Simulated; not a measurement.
HfH$_{3}$: how the energy converges with the cutoff

HfH$_{3}$, P1, a = 3.739 Å, b = 3.734 Å, c = 3.772 Å, α, β, γ = 132.1°, 131.8°, 69.9°. The program: PBE, PAW, cutoff varied, Γ-centred 10×10×12 mesh on 4 atoms, Gaussian smearing 0.10 eV; no spin polarisation. Single points at one geometry with displaced atoms, the cutoff alone changed; ΔE is the energy at zero smearing over the run at 600 eV. The runs up to 350 eV lie under the cutoff recommended for these PAW datasets.

```
cutoff (eV)  ΔE (meV/atom)
        200              ?
        250         284.76
        300          42.05
        350           9.15
        420           1.71
```

Task: Assume ΔE falls exponentially with the cutoff, fit y = ln ΔE against x, the cutoff in eV, to the other rows, and predict the missing value.

Result: y = 5.652, 3.739, 2.214, 0.536. Means x = 330.0, y = 3.0353; Σ(Δx)² = 15800, ΣΔxΔy = -471.8; the slope is their ratio. y = 12.89 − 0.02986 x, a factor of ten per 77 eV. At 200 eV this gives ΔE = 1010.30 meV/atom. The run gave 1540.01, a ratio of 0.66. Between neighbouring rows the decay runs from a factor of ten per 60 eV to one per 96 eV, so one exponential is only a rough guide.

Time and hardware: 6 of the runs behind this (PBE single point; inputs of 4 atoms) needed 3.8 to 16 s of wall time each (median 7.4 s), on 2 threads (processor not recorded). The program was a development build.
